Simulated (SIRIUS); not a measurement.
**HgPt in SIRIUS: tuning mixer beta**

HgPt:

```
CELL_PARAMETERS angstrom
2.97100 0.00000 0.00000
0.00000 2.97100 0.00000
0.00000 0.00000 3.82500
ATOMIC_POSITIONS crystal
Hg 0.00000 0.00000 0.00000
Pt 0.50000 0.50000 0.50000
```

| Quantity | Value |
| --- | --- |
| Program | SIRIUS 7.10.0 |
| Task | single point |
| Functional | LDA |
| Potentials or basis | PseudoDojo 0.4.1 LDA stringent (scalar relativistic) |
| Cutoff | 1054 eV |
| Density cutoff | 4214 eV |
| k mesh | 6 × 6 × 5 |
| Occupations | fermi-dirac, width 0.05 eV |
| Spin | no spin polarisation |

These are the settings of the first run; the series varies mixer beta, with any setting tied to it.

Hardware: 8 threads of Arm Neoverse N1.

```
mixer beta  energy less the last converged row (meV/atom)  SCF cycles  wall time (s)  peak memory (GiB)
       0.1                                           0.00          14             59               0.41
       0.3                                           0.00          11             48               0.41
       0.5                                           0.00          11             47               0.41
       0.7                                           0.00          11             48               0.41
       0.9                                           0.00          11             49               0.41
```

Fastest here: 0.5 (47 s), level within noise with 0.3, 0.7, 0.9; slowest of those that converged: 0.1 (59 s). These are single runs, one after another on one machine, so differences under about a fifth mean little.

The run has no spin-orbit coupling, so splittings on Hg, Pt are missing.
